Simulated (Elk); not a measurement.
## Sc L2,3-edge absorption of ScCu

```
CELL_PARAMETERS angstrom
3.25600 0.00000 0.00000
0.00000 3.25600 0.00000
0.00000 0.00000 3.25600
ATOMIC_POSITIONS crystal
Sc 0.50000 0.50000 0.50000
Cu 0.00000 0.00000 0.00000
```

Atom numbers follow the list: Sc1, Cu2.

The cell is COD entry 1523972, as deposited and not checked against the literature; nothing was relaxed.

Level of theory: DFT, PBE, all-electron APW+lo, Dirac cores, scalar-relativistic bands with second-variational spin-orbit coupling in Elk 11.2.3 with local patches.

Settings: a Γ-centred 9×9×9 k mesh, Fermi–Dirac smearing of 0.272 eV, R·Kmax = 8 on the mean sphere radius, lmax = 10, no spin polarisation; no run of a second program bears this one out, and levels, gaps and moments can depend on Elk's basis and start; second-variational spin–orbit splittings of p shells run somewhat low.

The Sc 2p shell is put among the bands by a local orbital, and Im ε is summed over dipole transitions between independent particles: no core hole and no many-body shifts, Lorentzian width 0.27 eV, then smoothed by a Gaussian of σ = 0.45 eV. The mean is that of the xx, yy and zz components. Energies count from the threshold (the core level to the lowest empty state), 381 eV on the Kohn–Sham scale; measured edges lie higher. Transitions from the deeper spin–orbit partner start 4.6 eV higher, and overlap the range shown. Heights depend on the basis, and the smearing of the occupations adds weight just under the threshold. Peak positions grow less certain, by 1 to 2 eV, past some 12 eV over an onset, and fine ripples come from the finite k mesh.

Intensity scaled to 100 at the maximum of the mean:

```json
{"E − threshold (eV)": "-1.4", "mean": "4"}
{"E − threshold (eV)": "-0.7", "mean": "9"}
{"E − threshold (eV)": "-0.1", "mean": "23"}
{"E − threshold (eV)": "0.6", "mean": "45"}
{"E − threshold (eV)": "1.3", "mean": "64"}
{"E − threshold (eV)": "1.9", "mean": "86"}
{"E − threshold (eV)": "2.6", "mean": "100"}
{"E − threshold (eV)": "3.3", "mean": "80"}
{"E − threshold (eV)": "3.9", "mean": "62"}
{"E − threshold (eV)": "4.6", "mean": "66"}
{"E − threshold (eV)": "5.3", "mean": "59"}
{"E − threshold (eV)": "5.9", "mean": "59"}
{"E − threshold (eV)": "6.6", "mean": "71"}
{"E − threshold (eV)": "7.2", "mean": "78"}
{"E − threshold (eV)": "7.9", "mean": "64"}
{"E − threshold (eV)": "8.6", "mean": "54"}
{"E − threshold (eV)": "9.2", "mean": "51"}
{"E − threshold (eV)": "9.9", "mean": "41"}
{"E − threshold (eV)": "10.6", "mean": "31"}
{"E − threshold (eV)": "11.2", "mean": "29"}
{"E − threshold (eV)": "11.9", "mean": "29"}
{"E − threshold (eV)": "12.6", "mean": "27"}
{"E − threshold (eV)": "13.2", "mean": "26"}
{"E − threshold (eV)": "13.9", "mean": "25"}
{"E − threshold (eV)": "14.5", "mean": "24"}
{"E − threshold (eV)": "15.2", "mean": "21"}
{"E − threshold (eV)": "15.9", "mean": "20"}
{"E − threshold (eV)": "16.5", "mean": "20"}
{"E − threshold (eV)": "17.2", "mean": "19"}
{"E − threshold (eV)": "17.9", "mean": "18"}
```

**Question.** List the distinct peaks of the mean spectrum (prominence of 5 units or more within this range), on the full energy grid.

**Answer.** 2.6 eV (100), 7.1 eV (78).

Time and hardware: the Elk run behind this (2 atoms in its input) took 9.3 min of wall time on one thread (processor not recorded). The command was `OMP_NUM_THREADS=1 elk`.
